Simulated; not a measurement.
The system is Sb2Au.

```
Au Sb
1.0
     0.00000    3.32800    3.32800
     3.32800    0.00000    3.32800
     3.32800    3.32800    0.00000
Au Sb
1 2
Direct
  0.00000 0.00000 0.00000
  0.75000 0.75000 0.75000
  0.25000 0.25000 0.25000
```

Base run:

| Quantity | Value |
| --- | --- |
| Program | unnamed code |
| Functional | r2SCAN |
| Potentials or basis | built-in PAW |
| Cutoff | 500 eV (not typed: the program's choice for these potentials) |
| k mesh | 7 × 7 × 7 |
| Occupations | fermi-dirac, width 0.05 eV |
| Spin | no spin polarisation |
| Hubbard terms | Au d U = 1 eV |

Its results: band gap on the k mesh none (metal or under the smearing width); pressure 8.0 GPa.

Question: The run is repeated on the same cell with these changes: hubbard terms from Au d U = 1 eV to Au d U = 3 eV. What comes out?

Answer: Band gap on the k mesh none (metal or under the smearing width); pressure 8.5 GPa.

Caveats: U without spin polarisation on a metal has little footing; the PAW data sets come from PBE, with cores solved anew for the run's functional, which leaves a small shift of forces and pressure; the U is typed as a test and isn't derived for this compound; the density of states is complete only up to the lowest level of the last band computed.

Time and hardware: of two timed runs behind this (inputs of 3 atoms), the shorter needed 8.1 s of wall time and the longer 8.2 s, on 2 threads of Arm Neoverse V2. Launch command: `dft run input.yaml --threads 2 --pin off --max-ram 5632MiB --backend cpu --events-out ev --progress --plain --runs-dir out`. The hosts were shared, so the times are rough. The program was a development build.
